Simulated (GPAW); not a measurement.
Runs of GPAW 26.7.0 on CdTe. The structure is cubic, space group F-43m (No. 216). Conventional cell: a = 6.410 Å, b = 6.410 Å, c = 6.410 Å, α = 90.00°, β = 90.00°, γ = 90.00°. Te (site symmetry -43m) has 4 Cd at 2.78 Å as nearest neighbours. Cd (site symmetry -43m) is surrounded by 4 Te at 2.78 Å. 

| task | level | potentials or basis | spin | cell | k mesh | cutoff (eV) | eigensolver | maxiter | band path | band points | spin axis theta (degrees) | mesh quality | gap on the mesh (eV) | pressure (GPa) | V0 of scaled cells (Å³/atom) | B0 (GPa) |
| --- | --- | --- | --- | --- | --- | --- | --- | --- | --- | --- | --- | --- | --- | --- | --- | --- |
| equation of state | BLYP+D3(BJ) | PAW data sets generated in the run's folder for this functional, pw | off | as given | 6 × 6 × 6 | 600 | davidson | 150 | - | - | - | not flagged | - | - | (c) | 40 |
| band structure | PBEsol | PAW data sets generated in the run's folder for this functional, pw | SOC, no magnetisation | as given | 5 × 5 × 5 | 600 | - | 150 | GXWKGLUWLK,UX | 60 | 0 | not flagged | 0.43 | (a) | - | - |
| equation of state | OLYP+D3(BJ) | PAW data sets generated in the run's folder for this functional, pw | off | as given | 6 × 6 × 6 | 600 | davidson | 150 | - | - | - | not flagged | - | - | (b) | 42 |
| band structure | BLYP | PAW data sets generated in the run's folder for this functional, pw | off | as given | 7 × 7 × 7 | 600 | davidson | 150 | GXWKGLUWLK,UX | 80 | - | not flagged | 0.78 | 6.5 | - | - |
| band structure | revPBE | the program's PAW data sets (release 1.2.1) made for this functional, pw | off | as given | 7 × 7 × 7 | 600 | - | 150 | GXWKGLUWLK,UX | 100 | - | not flagged | 0.98 | 5.1 | - | - |
| single point | HSE06 | GPAW PAW data sets (gpaw-data 1.2.1), pw | off | as given | 3 × 3 × 3 | 450 | - | 60 | - | - | - | coarse | 1.68 | - | - | - |
| relaxation of cell and atoms | RPBE | the program's PAW data sets (release 1.2.1) made for this functional, pw | off | relaxed | 7 × 7 × 7 | 600 | - | 150 | - | - | - | not flagged | 0.62 | -0.1 | - | - |

Alike in all rows: smearing fermi-dirac 0.05 eV.

Q: Estimate the missing entries.

A: (a) 1.3; (b) 32.67; (c) 34.22.

Caveats: some runs use coarse meshes; spin-orbit coupling is left out, which moves the levels of the heavy elements (some runs); spin-orbit coupling was added after a scalar SCF, so levels and gaps hold it while energy, forces, pressure and moments don't (some runs); this program's spin-orbit splittings come out too wide for heavy elements (some runs); exact exchange converges slowly with the k mesh, and this mesh is small (some runs); the PAW data sets were made with another functional, which shifts forces and pressure a little (some runs); the real-space grid changes only in steps as the cell moves (some runs); the volume moved by +14 % from the deposited cell, more than functionals usually miss (some runs).

A k mesh can miss the band edges, and rows without SOC leave out spin-orbit coupling on Cd, Te.

Runs at the PBE level aren't shown here.

Wall times with 2 atoms in the input: PBEsol band structure, 60 s; BLYP band structure, 82 s; revPBE band structure, 92 s; BLYP+D3(BJ) equation of state, 93 s; OLYP+D3(BJ) equation of state, 99 s; RPBE cell relaxation, 2.6 min; HSE06 single point, 13 min. They ran on one thread of Arm Neoverse V1. The times give a sense of scale, and aren't a controlled comparison. The hosts were shared, so the times are rough.
